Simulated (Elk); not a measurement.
An Elk run on ErAs with settings drawn from a wide range, so not all are converged; totals and levels move with the basis, and no second program has checked them. Level of theory: Elk 11.2.3 with local patches, DFT, LDA (Perdew-Zunger), all-electron APW+lo, Dirac cores, scalar-relativistic bands. Elk's input is in atomic units.

Command: `OMP_NUM_THREADS=1 elk` The run took 0.01 s on 1 thread of Intel(R) Xeon(R) Platinum 8488C (Sapphire Rapids) (shared host), peak memory 0.03 GiB.

```
tasks
  0
  110
  115
  15
  10
  21

xctype
  2

rgkmax
  8

gmaxvr
  12

lmaxapw
  8

lmaxo
  6

lmaxi
  4

nrmtscf
  2.5

nempty
  8

epspot
  1e-07

epsengy
  1e-05

maxscl
  60

swidth
  0.008

stype
  3

lradstp
  2

mixtype
  3

hmaxvr
  4

reducebf
  0.5

spinpol
  .true.

tforce
  .true.

spincore
  .true.

sppath
  './'

avec
  0.00000000000 5.57272539246 5.57272539246
  5.57272539246 0.00000000000 5.57272539246
  5.57272539246 5.57272539246 0.00000000000

atoms
  2
  'Er.in'
  1
  0.500000000000 0.500000000000 0.500000000000   0.000 0.000 -2.000
  'As.in'
  1
  0.000000000000 0.000000000000 0.000000000000   0.000 0.000 0.000

ngridk
  7 7 7

wplot
  120 100 1
  -0.55 0.3

plot1d
  8 30
  0.0000000000 0.0000000000 0.0000000000
  0.5000000000 0.0000000000 0.5000000000
  0.6250000000 0.2500000000 0.6250000000
  0.3750000000 0.3750000000 0.7500000000
  0.0000000000 0.0000000000 0.0000000000
  0.5000000000 0.5000000000 0.5000000000
  0.5000000000 0.2500000000 0.7500000000
  0.5000000000 0.0000000000 0.5000000000
```

Muffin-tin radii in the species files: Er 2.30, As 1.96 bohr.

The cell is the one relaxed in the Materials Project (mp-1688), not relaxed further here; entries there can be hypothetical. The listed cell was then made from it by scaling, straining or moving an atom.

Q: What does the run give?

A: It refused before any iteration.
```
Error(init0): requested spin-polarised run with spin-unpolarised
 exchange-correlation functional
```
